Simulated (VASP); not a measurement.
# Li5Al4Si4 in VASP: single point with LDA

Aim: the single point of Li5Al4Si4 with LDA.

Program: VASP 6.6.1. These are calculated values, not measurements. Logs are shortened: lines on timing, memory, paths and dates and some standing lists are left out, and cuts for length are marked.

### Step 1. The slab as given

The cell holds a slab with vacuum, 13 atoms: a = 5.908 Å, b = 5.908 Å, c = 17.431 Å, α = 90.00°, β = 90.00°, γ = 90.00°.

### Step 2. Single point, LDA

The input, INCAR:

```
  PREC = Accurate
  ENCUT = 520
  EDIFF = 1E-6
  ISMEAR = 0
  SIGMA = 0.15
  LREAL = False
  LASPH = True
  NELM = 100
  ALGO = Fast
  ISIF = 2
  LWAVE = False
  LCHARG = True
  GGA = CA
  LELF = True
  LVHAR = True
  NBANDS = 34
```

The input, KPOINTS:

```
regular mesh
0
Gamma
  4 4 1
```

The input, POSCAR:

```
Li5Al4Si4
1.0
    5.9078840000      0.0000000000      0.0000000000
    0.0000000000      5.9078840000      0.0000000000
    0.0000000000      0.0000000000     17.4309130000
Li Al Si
5 4 4
Direct
    0.5000000000      0.0000000000      0.0573693000
    0.4973627536      0.4973794822      0.2206758978
    0.0032954823      0.0032102621      0.2213067663
    0.0000000000      0.5000000000      0.0573693000
    0.7480908001      0.7480817575      0.3461085784
    0.0000000000      0.0000000000      0.0573693000
    0.0048070458      0.4958126122      0.2278994901
    0.4957611991      0.0048148828      0.2277622869
    0.5000000000      0.5000000000      0.0573693000
    0.2498470285      0.2495689471      0.1352657456
    0.2516737588      0.7489547487      0.3079591173
    0.7485949810      0.2517858087      0.3079376463
    0.7503919823      0.7500717236      0.1377316951
```

Potentials or basis: VASP PAW LDA potentials, release 64 (Li_sv, Al, Si).

On the command line:

```sh
> cat potpaw_LDA.64/Li_sv/POTCAR potpaw_LDA.64/Al/POTCAR potpaw_LDA.64/Si/POTCAR > POTCAR
> mpirun -np 1 vasp_std > vasp.out
```

OUTCAR:

```text
PREC = Accurate
   ENCUT = 520
   EDIFF = 1E-6
   ISMEAR = 0
   LREAL = False
   LASPH = True
   NELM = 100
   ISIF = 2
   GGA = CA

 ion  position               nearest neighbor table
   1  0.500  0.000  0.057-  10 2.49  13 2.52   6 2.95   9 2.95   9 2.95   6 2.95   8 2.97
   2  0.497  0.497  0.221-  10 2.55  13 2.56  12 2.57  11 2.57   9 2.85   8 2.91   7 2.91
   3  0.003  0.003  0.221-  10 2.55  13 2.57  11 2.59  12 2.59   6 2.86   8 2.91   7 2.91
   4  0.000  0.500  0.057-  10 2.49  13 2.51   6 2.95   9 2.95   6 2.95   9 2.95   7 2.97
   5  0.748  0.748  0.346-   7 2.96   8 2.96
   6  0.000  0.000  0.057-  10 2.49  13 2.51   3 2.86   1 2.95   4 2.95   4 2.95   1 2.95
   7  0.005  0.496  0.228-  11 2.51  12 2.51  10 2.61  13 2.64   3 2.91   2 2.91   5 2.96   4 2.97

   8  0.496  0.005  0.228-  12 2.51  11 2.51  10 2.61  13 2.64   3 2.91   2 2.91   5 2.96   1 2.97

   9  0.500  0.500  0.057-  10 2.49  13 2.52   2 2.85   1 2.95   4 2.95   1 2.95   4 2.95
  10  0.250  0.250  0.135-   6 2.49   1 2.49   4 2.49   9 2.49   3 2.55   2 2.55   8 2.61   7 2.61

  11  0.252  0.749  0.308-   7 2.51   8 2.51   2 2.57   3 2.59
  12  0.749  0.252  0.308-   8 2.51   7 2.51   2 2.57   3 2.59
  13  0.750  0.750  0.138-   6 2.51   4 2.51   1 2.52   9 2.52   2 2.56   3 2.57   7 2.64   8 2.64

  LATTYP: Found a simple tetragonal cell.
 ALAT       =     5.9078840000
 C/A-ratio  =     2.9504494333

  Lattice vectors:

 A1 = (   5.9078840000,   0.0000000000,   0.0000000000)
 A2 = (   0.0000000000,   5.9078840000,   0.0000000000)
 A3 = (   0.0000000000,   0.0000000000,  17.4309130000)

Analysis of symmetry for initial positions (statically):
=====================================================================
 Subroutine PRICEL returns:
 Original cell was already a primitive cell.

 Routine SETGRP: Setting up the symmetry group for a
 simple tetragonal supercell.

 Subroutine GETGRP returns: Found  1 space group operations
 (whereof  1 operations were pure point group operations)
 out of a pool of 16 trial point group operations.

The static configuration has the point symmetry C_1 .

Analysis of symmetry for dynamics (positions and initial velocities):
=====================================================================
 Subroutine PRICEL returns:
 Original cell was already a primitive cell.

 Routine SETGRP: Setting up the symmetry group for a
 simple tetragonal supercell.

 Subroutine GETGRP returns: Found  1 space group operations
 (whereof  1 operations were pure point group operations)
 out of a pool of 16 trial point group operations.

The dynamic configuration has the point symmetry C_1 .

 Subroutine INISYM returns: Found  1 space group operations
 (whereof  1 operations are pure point group operations),
 and found     1 'primitive' translations

----------------------------------------------------------------------------------------

                                     Primitive cell

  volume of cell :     608.3928

  direct lattice vectors                    reciprocal lattice vectors
     5.907884000  0.000000000  0.000000000     0.169265341  0.000000000  0.000000000
     0.000000000  5.907884000  0.000000000     0.000000000  0.169265341  0.000000000
     0.000000000  0.000000000 17.430913000     0.000000000  0.000000000  0.057369341

  length of vectors
     5.907884000  5.907884000 17.430913000     0.169265341  0.169265341  0.057369341

  position of ions in fractional coordinates (direct lattice)
     0.500000000  0.000000000  0.057369300
     0.497362754  0.497379482  0.220675898
     0.003295482  0.003210262  0.221306766
     0.000000000  0.500000000  0.057369300
     0.748090800  0.748081758  0.346108578
     0.000000000  0.000000000  0.057369300
     0.004807046  0.495812612  0.227899490
     0.495761199  0.004814883  0.227762287
     0.500000000  0.500000000  0.057369300
     0.249847028  0.249568947  0.135265746
     0.251673759  0.748954749  0.307959117
     0.748594981  0.251785809  0.307937646
     0.750391982  0.750071724  0.137731695

  ion indices of the primitive-cell ions
   primitive index   ion index
                 1           1
                 2           2
                 3           3
                 4           4
                 5           5
                 6           6
                 7           7
                 8           8
                 9           9
                10          10
                11          11
                12          12
                13          13

----------------------------------------------------------------------------------------

 KPOINTS: regular mesh

Automatic generation of k-mesh.
 Grid dimensions read from file:
 generate k-points for:    4    4    1

 Generating k-lattice:

  Cartesian coordinates                     Fractional coordinates (reciprocal lattice)
     0.042316335  0.000000000  0.000000000     0.250000000  0.000000000  0.000000000
     0.000000000  0.042316335  0.000000000     0.000000000  0.250000000  0.000000000
     0.000000000  0.000000000  0.057369341     0.000000000  0.000000000  1.000000000

  Length of vectors
     0.042316335  0.042316335  0.057369341

  Shift w.r.t. Gamma in fractional coordinates (k-lattice)
     0.000000000  0.000000000  0.000000000

 Subroutine IBZKPT returns following result:
 ===========================================

 Found     10 irreducible k-points:

 Following reciprocal coordinates:
            Coordinates               Weight
  0.000000  0.000000  0.000000      1.000000
  0.250000  0.000000  0.000000      2.000000
  0.000000  0.250000  0.000000      2.000000
  0.500000  0.000000  0.000000      1.000000
  0.000000  0.500000  0.000000      1.000000
  0.250000  0.250000  0.000000      2.000000
 -0.250000  0.250000  0.000000      2.000000
  0.500000  0.250000  0.000000      2.000000
 -0.250000  0.500000  0.000000      2.000000
  0.500000  0.500000  0.000000      1.000000
   k-points           NKPTS =     10   k-points in BZ     NKDIM =     10   number of bands    NBANDS=     34
   number of dos      NEDOS =    301   number of ions     NIONS =     13
   total plane-waves  NPLWV = 322560
   dimension x,y,z NGX =    48 NGY =   48 NGZ =  140
   dimension x,y,z NGXF=    96 NGYF=   96 NGZF=  280
   ions per type =               5   4   4
   NGX,Y,Z   is equivalent  to a cutoff of  13.51, 13.51, 13.35 a.u.
   NGXF,Y,Z  is equivalent  to a cutoff of  27.01, 27.01, 26.70 a.u.
 SYSTEM =  unknown system
   PREC   = accura    normal or accurate (medium, high low for compatibility)
   ISTART =      0    job   : 0-new  1-cont  2-samecut
   ICHARG =      2    charge: 1-file 2-atom 10-const
   ISPIN  =      1    spin polarized calculation?
   LNONCOLLINEAR =      F non collinear calculations
   LSORBIT =      F    spin-orbit coupling
   LASPH  =      T    aspherical Exc in radial PAW
   ENCUT  =  520.0 eV  38.22 Ry    6.18 a.u.  10.98 10.98 32.41*2*pi/ulx,y,z
   NELM   =    100;   NELMIN=  2; NELMDL= -5     # of ELM steps
   EDIFF  = 0.1E-05   stopping-criterion for ELM
   LREAL  =      F    real-space projection
   EDIFFG = 0.1E-04   stopping-criterion for IOM
   NSW    =      0    number of steps for IOM
   IBRION =     -1    ionic relax: 0-MD 1-quasi-New 2-CG
   NFREE  =      0    steps in history (QN), initial steepest desc. (CG)
   ISIF   =      2    stress and relaxation
   ISYM   =      2    0-nonsym 1-usesym 2-fastsym
   POTIM  = 0.5000    time-step for ionic-motion
   TEBEG  =    0.0;   TEEND  =   0.0 temperature during run
   PSTRESS=    0.0 pullay stress
   NELECT =      43.0000    total number of electrons
   NUPDOWN=      -1.0000    fix difference up-down
   EMIN   =  10.00;   EMAX   =-10.00  energy-range for DOS
   EFERMI =   0.00;   METHOD = LEGACY
   ISMEAR =     0;   SIGMA  =   0.15  broadening in eV -4-tet -1-fermi 0-gaus
   EFERMI_NEDOS =   21; number of points for ismear=-14 and -15
   IALGO  =     68    algorithm
   IMIX   =      4    mixing-type and parameters
     AMIX     =   0.40;   BMIX     =  1.00
     AMIX_MAG =   1.60;   BMIX_MAG =  1.00
  volume/ion in A,a.u.               =      46.80       315.82
  Fermi-wavevector in a.u.,A,eV,Ry     =   0.676866  1.279092  6.233484  0.458148
  Thomas-Fermi vector in A             =   1.754306
   LORBIT       =      0    0 simple, 1 ext, 2 COOP (PROOUT), +10 PAW based schemes
   GGA     = CA    functional components
   LHFCALC =     F    Hartree Fock is set to
   AEXX    =    0.0000 exact exchange contribution
   IVDW    =     0    specifies the selected vdW correction
   LEPSILON=     F    determine dielectric tensor
   LRPA    =     F    only Hartree local field effects (RPA)
 non-spin polarized calculation
 RMM-DIIS sequential band-by-band and
 Gauss-broadening in eV      SIGMA  =   0.15
  energy-cutoff  :      520.00
  volume of cell :      608.39
 maximum number of plane-waves:     16448
 NGX is ok and might be reduce to    48
   NGX = 21   NGY = 21   NGZ = 65

 number of electron      43.0000016 magnetization

 Free energy of the ion-electron system (eV)
  ---------------------------------------------------
  ext. energy  EPLUGINS =         0.00000000
  ---------------------------------------------------
  free energy    TOTEN  =       -47.64230163 eV

  energy without entropy =      -47.56606237  energy(sigma->0) =      -47.60418200

 E-fermi :  -1.0489     XC(G=0):  -4.4251

 val. band max:       -1.0645538311   @ k =   0.5000   0.5000   0.0000
 cond. band min:      -1.0081491757   @ k =  -0.2500   0.2500   0.0000
 fundamental gap:      0.0564046554
 Fermi energy:        -1.0489023261

 k-point     1 :       0.0000    0.0000    0.0000
  band No.  band energies     occupation
      1     -46.9775      2.00000
      2     -46.5203      2.00000
      3     -46.5198      2.00000
      4     -45.8139      2.00000
      5     -45.7994      2.00000
      6     -10.4286      2.00000
[... 25 lines left out ...]
     32       2.6150      0.00000
     33       2.6546      0.00000

 k-point     2 :       0.2500    0.0000    0.0000
  band No.  band energies     occupation
      1     -46.9775      2.00000
      2     -46.5202      2.00000
      3     -46.5198      2.00000
      4     -45.8139      2.00000
      5     -45.7994      2.00000
      6     -10.2439      2.00000
[... 25 lines left out ...]
     32       2.3655      0.00000
     33       2.8177      0.00000

 k-point     3 :       0.0000    0.2500    0.0000
  band No.  band energies     occupation
      1     -46.9775      2.00000
      2     -46.5202      2.00000
      3     -46.5198      2.00000
      4     -45.8139      2.00000
      5     -45.7994      2.00000
      6     -10.2439      2.00000
[... 25 lines left out ...]
     32       2.3655      0.00000
     33       2.8160      0.00000

 k-point     4 :       0.5000    0.0000    0.0000
  band No.  band energies     occupation
      1     -46.9775      2.00000
      2     -46.5202      2.00000
      3     -46.5198      2.00000
      4     -45.8139      2.00000
      5     -45.7994      2.00000
      6      -9.7469      2.00000
[... 169 lines left out ...]
     32       2.5191      0.00000
     33       2.6644      0.00000

 k-point     9 :      -0.2500    0.5000    0.0000
  band No.  band energies     occupation
      1     -46.9775      2.00000
      2     -46.5202      2.00000
      3     -46.5199      2.00000
      4     -45.8139      2.00000
      5     -45.7994      2.00000
      6      -9.6624      2.00000
[... 25 lines left out ...]
     32       2.5187      0.00000
     33       2.6547      0.00000

 k-point    10 :       0.5000    0.5000    0.0000
  band No.  band energies     occupation
      1     -46.9775      2.00000
      2     -46.5202      2.00000
      3     -46.5199      2.00000
      4     -45.8139      2.00000
      5     -45.7995      2.00000
      6      -9.5444      2.00000
[... 25 lines left out ...]
     32       2.4765      0.00000
     33       2.6320      0.00000
 [bands above 33 left out]

------------------------ aborting loop because EDIFF is reached ----------------------------------------

  FORCE on cell =-STRESS in cart. coord.  units (eV):
  Direction    XX          YY          ZZ          XY          YZ          ZX
  --------------------------------------------------------------------------------------
  -------------------------------------------------------------------------------------
  Total       -6.4659791     -6.4671048      0.0937708     -0.5070848     -0.0181903     -0.0022553
  in kB      -17.0278896    -17.0308540      0.2469414     -1.3353870     -0.0479035     -0.0059392
  external PRESSURE =     -11.2706007 kB  Pullay stress =       0.0000000 kB

 VOLUME and BASIS-vectors are now :
 -----------------------------------------------------------------------------
  energy-cutoff  :      520.00
  volume of cell :      608.39
      direct lattice vectors                 reciprocal lattice vectors
     5.907884000  0.000000000  0.000000000     0.169265341  0.000000000  0.000000000
     0.000000000  5.907884000  0.000000000     0.000000000  0.169265341  0.000000000
     0.000000000  0.000000000 17.430913000     0.000000000  0.000000000  0.057369341

 POSITION                                       TOTAL-FORCE (eV/Angst)
 -----------------------------------------------------------------------------------
      2.95394      0.00000      1.00000         0.043171     -0.042323     -0.358377
      2.93836      2.93846      3.84658         0.000441      0.003978      0.001135
      0.01947      0.01897      3.85758        -0.013808     -0.009622      0.023712
      0.00000      2.95394      1.00000        -0.036694      0.037672     -0.357156
      4.41963      4.41958      6.03299         0.000657      0.002072      0.006021
      0.00000      0.00000      1.00000        -0.042696     -0.042737      0.338076
      0.02840      2.92920      3.97250         0.008152     -0.007329     -0.009321
      2.92890      0.02845      3.97010        -0.000199      0.001593     -0.000839
      2.95394      2.95394      1.00000         0.039651      0.039824      0.336043
      1.47607      1.47442      2.35781         0.004542      0.019160     -0.011949
      1.48686      4.42474      5.36801        -0.007038      0.005757      0.012152
      4.42261      1.48752      5.36763         0.009694     -0.011655      0.012554
      4.43323      4.43134      2.40079        -0.005872      0.003610      0.007950
 -----------------------------------------------------------------------------------
    total drift:                                0.000065      0.000112      0.000490

  FREE ENERGIE OF THE ION-ELECTRON SYSTEM (eV)
  ---------------------------------------------------
  free  energy   TOTEN  =       -47.6423016262 eV

  energy  without entropy=      -47.5660623728  energy(sigma->0) =      -47.60418200
```

It took 8.3 min on 1 thread of Intel Xeon 6975P-C (Granite Rapids), shared host; peak memory 0.58 GiB.

What came out:

| Item | Value |
| --- | --- |
| Free energy | -47.6423 eV |
| Largest force | 0.363 eV/Å |
| Band gap on the k mesh | none (metal or under the smearing width) |

Forces on the atoms (eV/Å):
```
Li   0.043 -0.042 -0.358
Li   0.000  0.004  0.001
Li  -0.014 -0.010  0.024
Li  -0.037  0.038 -0.357
Li   0.001  0.002  0.006
Al  -0.043 -0.043  0.338
Al   0.008 -0.007 -0.009
Al   0.000  0.002 -0.001
Al   0.040  0.040  0.336
Si   0.005  0.019 -0.012
Si  -0.007  0.006  0.012
Si   0.010 -0.012  0.013
Si  -0.006  0.004  0.008
```

Levels at points of the mesh, in eV from the Fermi level:
```csv
k point,band 17,band 18,band 19,band 20,band 21,band 22,band 23,band 24,band 25,band 26
"(0.00, 0.00, 0.00)",-1.48,-1.45,-1.43,-0.37,-0.16,-0.03,0.21,0.31,1.24,1.42
"(0.50, 0.00, 0.00)",-2.20,-0.98,-0.90,-0.39,-0.39,0.05,0.10,1.03,1.05,2.67
"(0.00, 0.50, 0.00)",-2.20,-0.98,-0.90,-0.39,-0.39,0.05,0.10,1.03,1.05,2.67
"(0.50, 0.50, 0.00)",-1.16,-1.11,-0.87,-0.25,-0.02,0.45,0.80,0.82,1.79,1.97
```

Caveat: the cutoff is under 1.25 times the usual one of these potentials, so pressure, stress and relaxed cells hold a basis-set (Pulay) error.
